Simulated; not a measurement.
Crystal: MnO.

```
Mn O
1.0
     0.00000    2.22200    2.22200
     2.22200    0.00000    2.22200
     2.22200    2.22200    0.00000
Mn O
1 1
Direct
  0.00000 0.00000 0.00000
  0.50000 0.50000 0.50000
```

Program: an electronic-structure code. Alike in all runs: task single point; level PBE; potentials or basis built-in PAW; spin collinear, ferromagnetic start; cell as given; k mesh 9 × 9 × 9; cutoff (eV) 420; smearing fermi-dirac 0.05 eV.

**Question.** Order these runs on this cell by their pressure, lowest first.
A. fixed moment (μB) 6.0
B. fixed moment (μB) 5.0
C. fixed moment (μB) 2.0
D. fixed moment (μB) 1.0
E. fixed moment (μB) 8.0

**Answer.** C (-29.4 GPa), D (-24.8 GPa), B (5.1 GPa), A (38.0 GPa), E (119.7 GPa).

Caveats: the total moment is fixed, so each spin has its own Fermi level; a cell with one magnetic atom can't hold antiferromagnetic order, which such compounds often take; the thresholds are loose for stress; the pressure on the cell as given is tens of GPa (some runs).

Cost: 5 timed runs behind this (PBE single point; inputs of 2 atoms) needed 1.1 to 2.5 s of wall time each (median 1.3 s), on 2 threads of Arm Neoverse V2. The hosts were shared with other jobs. The program was a development build.
